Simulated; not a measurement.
Input and command of a calculation (plane waves; scalar-relativistic PAW potentials unless the input names others):

```yaml
crystal:
  lattice:
    - [4.5237635162, -2.1569298744, -0.3711872999]
    - [4.5237635162, 2.1569298744, -0.3711872999]
    - [-4.3250240708, 0.0, 6.2330699579]
  atoms:
    - { symbol: Pb, position: [1.0556192069, 1.0556192069, 0.2846851857] }
    - { symbol: Pb, position: [-0.0556192069, -0.0556192069, 0.7153148143] }
    - { symbol: H, position: [0.3392925525, 0.3392925525, 0.617361573] }
    - { symbol: H, position: [0.6607074475, 0.6607074475, 0.382638427] }
    - { symbol: H, position: [0.189414332, 0.189414332, 0.1631193305] }
    - { symbol: H, position: [0.810585668, 0.810585668, 0.8368806695] }
kpoints:
  mp_grid: { grid: [6, 6, 4] }
hamiltonian:
  xc: pbe
  pseudopotentials: { kind: paw_fr }
scf:
  occupations: { method: gaussian, width: 0.02 }
output:
  forces: true
  eigenvalues: true
  stress: true
accuracy: high
magnetization:
  noncollinear: true
  spin_orbit: true
```

```bash
dft run input.yaml --threads 2 --pin off --max-ram 5120MiB --backend cpu --events-out ev --progress --plain --runs-dir out
```

Abridged log:
```
Basis set: ecut = 420 eV, 2237 PW (Γ), exchange–correlation on 80×80×120 points (8 copies of the dense FFT grid, shifted against one another)
Bands: 44, of which v1, the nominal top of the filled ones, is band 32 counted from 1 (31 counted from 0)
Symmetry: 4 space group operations + 4 with time reversal
k-points: 47 of 144
SCF iter   1: F=—  HF=-23952.122223 eV  |F-HF|=—  |Δ(HF+E_count)|=         —  Δρ=5.10e-2  dr2=3.34e0  dr2_m=0.00e0 (ungated) ethr=3.10e-3  |M|=0.00e0 ∫|m|=0.00e0 μB  |m|>n=0.0e0 m-floor=0.0e0 τ_xc=0.0e0  β_m=0.30  ⟨swp⟩=8.0  Hψ=5986  notcnv=0  defer=32
spin=Noncollinear: Resta preconditioning applied to the charge; magnetization (m_x, m_y, m_z) channels mix plain (no charge-response kernel on spin).
SCF iter   2: F=—  HF=-23951.462380 eV  |F-HF|=—  |Δ(HF+E_count)|=   6.60e-1  Δρ=3.22e-2  dr2=1.39e0  dr2_m=0.00e0 (ungated) ethr=3.10e-3  |M|=0.00e0 ∫|m|=0.00e0 μB  |m|>n=0.0e0 m-floor=0.0e0 τ_xc=0.0e0  β_m=0.57  ⟨swp⟩=2.1  Hψ=1384  notcnv=0  defer=262
SCF iter   3: F=—  HF=-23951.048214 eV  |F-HF|=—  |Δ(HF+E_count)|=   4.14e-1  Δρ=4.60e-3  dr2=1.97e-2  dr2_m=0.00e0 (ungated) ethr=3.10e-3  |M|=0.00e0 ∫|m|=0.00e0 μB  |m|>n=0.0e0 m-floor=0.0e0 τ_xc=0.0e0  β_m=0.78  ⟨swp⟩=3.1  Hψ=1461  notcnv=0  defer=262
SCF iter   4: F=—  HF=-23951.059846 eV  |F-HF|=—  |Δ(HF+E_count)|=   1.16e-2  Δρ=1.29e-3  dr2=2.91e-3  dr2_m=0.00e0 (ungated) ethr=6.15e-5  |M|=0.00e0 ∫|m|=0.00e0 μB  |m|>n=0.0e0 m-floor=0.0e0 τ_xc=0.0e0  β_m=0.89  ⟨swp⟩=4.1  Hψ=2289  notcnv=0  defer=264
SCF iter   5: F=—  HF=-23951.060850 eV  |F-HF|=—  |Δ(HF+E_count)|=   1.00e-3  Δρ=2.11e-4  dr2=9.23e-5  dr2_m=0.00e0 (ungated) ethr=9.08e-6  |M|=0.00e0 ∫|m|=0.00e0 μB  |m|>n=0.0e0 m-floor=0.0e0 τ_xc=0.0e0  β_m=0.94  ⟨swp⟩=2.2  Hψ=1345  notcnv=0  defer=264
SCF iter   6: F=—  HF=-23951.061020 eV  |F-HF|=—  |Δ(HF+E_count)|=   1.70e-4  Δρ=7.49e-5  dr2=6.97e-6  dr2_m=0.00e0 (ungated) ethr=2.89e-7  |M|=0.00e0 ∫|m|=0.00e0 μB  |m|>n=0.0e0 m-floor=0.0e0 τ_xc=0.0e0  β_m=0.96  ⟨swp⟩=2.0  Hψ=1746  notcnv=0  defer=264
SCF iter   7: F=—  HF=-23951.061038 eV  |F-HF|=—  |Δ(HF+E_count)|=   1.75e-5  Δρ=1.83e-5  dr2=6.03e-7  dr2_m=0.00e0 (ungated) ethr=2.18e-8  |M|=0.00e0 ∫|m|=0.00e0 μB  |m|>n=0.0e0 m-floor=0.0e0 τ_xc=0.0e0  β_m=0.94  ⟨swp⟩=2.0  Hψ=1655  notcnv=0  defer=264
SCF iter   8: F=-23951.061038 eV  HF=-23951.061038 eV  |F-HF|=4.38e-8  |Δ(HF+E_count)|=   6.98e-7  Δρ=6.56e-6  dr2=7.36e-8  dr2_m=0.00e0 (ungated) ethr=3.13e-10  |M|=0.00e0 ∫|m|=0.00e0 μB  |m|>n=0.0e0 m-floor=0.0e0 τ_xc=0.0e0  β_m=0.91  ⟨swp⟩=14.7  Hψ=6487  notcnv=0
SCF iter   9: F=—  HF=-23951.061038 eV  |F-HF|=—  |Δ(HF+E_count)|=   8.23e-8  Δρ=1.30e-6  dr2=3.54e-9  dr2_m=0.00e0 (ungated) ethr=2.30e-10  |M|=0.00e0 ∫|m|=0.00e0 μB  |m|>n=0.0e0 m-floor=0.0e0 τ_xc=0.0e0  β_m=0.94  ⟨swp⟩=2.0  Hψ=1654  notcnv=0
SCF iter  10: F=—  HF=-23951.061038 eV  |F-HF|=—  |Δ(HF+E_count)|=   5.56e-9  Δρ=4.35e-7  dr2=3.06e-10  dr2_m=0.00e0 (ungated) ethr=1.11e-11  |M|=0.00e0 ∫|m|=0.00e0 μB  |m|>n=0.0e0 m-floor=0.0e0 τ_xc=0.0e0  β_m=0.96  ⟨swp⟩=3.0  Hψ=1673  notcnv=0
SCF iter  11: F=-23951.061038 eV  HF=-23951.061038 eV  |F-HF|=2.18e-11  |Δ(HF+E_count)|=  4.33e-10  Δρ=1.29e-7  dr2=2.96e-11  dr2_m=0.00e0 (ungated) ethr=1.00e-12  |M|=0.00e0 ∫|m|=0.00e0 μB  |m|>n=0.0e0 m-floor=0.0e0 τ_xc=0.0e0  ⟨swp⟩=6.0  Hψ=4010  notcnv=0
SCF 1 converged in 11 iterations: F = -23951.061038 eV  dr2 = 2.96e-11
SCF converged after 11 iterations
Magnetization: |M| = 0.0000 μB, M = (+0.0000, +0.0000, +0.0000) μB
Absolute magnetization: 0.0000 μB (∫|m|)
  site 0: m = (+0.0000, +0.0000, +0.0000) μB, |m| = 0.0000 μB  (R = 0.80 Å)
  site 1: m = (+0.0000, +0.0000, +0.0000) μB, |m| = 0.0000 μB  (R = 0.80 Å)
  site 2: m = (+0.0000, +0.0000, +0.0000) μB, |m| = 0.0000 μB  (R = 0.90 Å)
  site 3: m = (+0.0000, +0.0000, +0.0000) μB, |m| = 0.0000 μB  (R = 0.90 Å)
  site 4: m = (+0.0000, +0.0000, +0.0000) μB, |m| = 0.0000 μB  (R = 0.80 Å)
  site 5: m = (+0.0000, +0.0000, +0.0000) μB, |m| = 0.0000 μB  (R = 0.80 Å)
Free energy (F): -23951.061038 eV
Harris-Foulkes:  -23951.061038 eV  (|F-HF|=2.18e-11)
Internal energy: -23951.061038 eV  (E = F + TS)
E sigma→0 (E₀):  -23951.061038 eV
Fermi energy:    4.325292 eV
--- Forces (eV/Å), atoms counted from 1 ---
  atom   1  Pb     0.19010950     0.00000000     0.02130752
  atom   2  Pb    -0.19010950     0.00000000    -0.02130752
  atom   3  H     -0.01424236     0.00000000    -0.01951682
  atom   4  H      0.01424236     0.00000000     0.01951682
  atom   5  H     -0.11748361     0.00000000     0.05558330
  atom   6  H      0.11748361     0.00000000    -0.05558330
--- Stress (GPa, compression-positive) ---
       -0.675415       0.000000       0.057364
        0.000000       0.009073       0.000000
        0.057364       0.000000      -0.303503
  P = ⅓ Tr σ = -0.3233 GPa (-3.233 kbar)
```

Apart from outputs, empty bands and the relaxation, which only the reference makes, the input differs from a reference run on usual settings in accuracy: not typed → "high"; hamiltonian.pseudopotentials: not typed → {"kind": "paw_fr"}; magnetization: not typed → {"noncollinear": true, "spin_orbit": true}; basis.ecutwfc: 420 → not typed. The reference, at the same geometry, ended its own course with pressure 0.05 GPa, largest force 0.012 eV/Å, gap on the mesh 1.03 eV. This run converged in 11 SCF iterations with a total energy on another zero (with these potentials totals step by a constant when spin–orbit coupling is switched, so their difference is no spin–orbit energy), pressure -0.32 GPa, largest force 0.191 eV/Å, gap on the mesh 1.06 eV.

It took 25 s on 2 threads of Arm Neoverse V1 (shared host), peak memory 0.78 GiB.